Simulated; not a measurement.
InTe:

```
CELL_PARAMETERS angstrom
0.00000 3.08000 3.08000
3.08000 0.00000 3.08000
3.08000 3.08000 0.00000
ATOMIC_POSITIONS crystal
Te 0.50000 0.50000 0.50000
In 0.00000 0.00000 0.00000
```

```yaml
Program: an electronic-structure code
Task: single point
Functional: PBE
Potentials_or_basis: all-electron LAPW, scalar-relativistic
Cutoff: 199 eV (chosen from the basis error)
Basis_error_allowed: 0.001 eV/atom
k_mesh: 8 × 8 × 8
Occupations: fermi-dirac, width 0.05 eV
Spin: no spin polarisation
```

On this cell: pressure 3.0 GPa; largest force zero by symmetry; band gap on the k mesh none (metal or under the smearing width).

The same run follows on a disturbed copy (atoms moved at random, drawn with an rms of 0.05 Å):

```
Te In
1.0
     0.00000    3.08000    3.08000
     3.08000    0.00000    3.08000
     3.08000    3.08000    0.00000
Te In
1 1
Direct
  0.50239 0.50564 0.49263
  0.00029 0.98794 0.00505
```

**Question.** What changes?

**Answer.** The energy (extrapolated to zero smearing) moves by +2.5 meV/atom; pressure 3.1 GPa; largest force 0.140 eV/Å; band gap on the k mesh none (metal or under the smearing width).

Forces on the atoms (eV/Å):
```
Te  -0.032  0.062 -0.121
In   0.032 -0.062  0.121
```

Stress tensor (GPa, compression positive):
```
 3.01  0.00  0.00
 0.00  3.06 -0.01
 0.00 -0.01  3.25
```

Of two timed runs behind this (PBE single point; inputs of 2 atoms), the shorter took 8.1 s of wall time and the longer 87 s, on one thread of Arm Neoverse V2. Launch command: `dft run input.yaml --threads 1 --pin off --max-ram 2560MiB --backend cpu --events-out ev --progress --plain --runs-dir out`. The hosts were shared, so the times are rough. The program was a development build.
